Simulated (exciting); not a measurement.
NbC (Niobocarbide), 2 atoms in the cell. Symmetry: Fm-3m, No. 225, cubic system. The conventional cell has a = 4.469 Å, b = 4.469 Å, c = 4.469 Å, α = 90.00°, β = 90.00°, γ = 90.00°. Nb (site symmetry m-3m) has 6 C at 2.23 Å as nearest neighbours. C (site symmetry m-3m) is surrounded by 6 Nb at 2.23 Å. 

| Item | Value |
| --- | --- |
| Program | exciting sodium |
| Task | real-space fields |
| Functional | RGE2 |
| Potentials or basis | all-electron LAPW+lo, shipped species files, valence relativity iora* |
| rgkmax | 6.5 |
| k mesh | 7 × 7 × 7 |
| Occupations | methfessel-paxton, width 0.0272 eV |
| Spin | spin-orbit coupling, no magnetisation |
| outputlevel | normal |
| gmaxvr (cutoff of density and potential) | 14 1/bohr |
| lmaxapw (and lmaxmat) | 10 |
| lmaxvr | 8 |
| nempty | 24 |
| Valence relativity | iora* |
| epsengy | 1e-05 Ha |
| epspot | 1e-05 Ha |
| maxscl | 60 |
| Muffin-tin radii | Nb 2.3, C 1.45 bohr |

Potentials or basis: all-electron LAPW+lo, shipped species files, valence relativity iora*.

Command:

```console
$ OMP_NUM_THREADS=1 exciting_smp
```

Hardware: 1 thread of Arm Neoverse V2, with other jobs on the host.

Q: Estimate the wall time of this run.

A: Wall time 100 s on 1 thread of Arm Neoverse V2 (shared host), peak memory 0.18 GiB. Counts: scf iterations 18, plane waves 259.
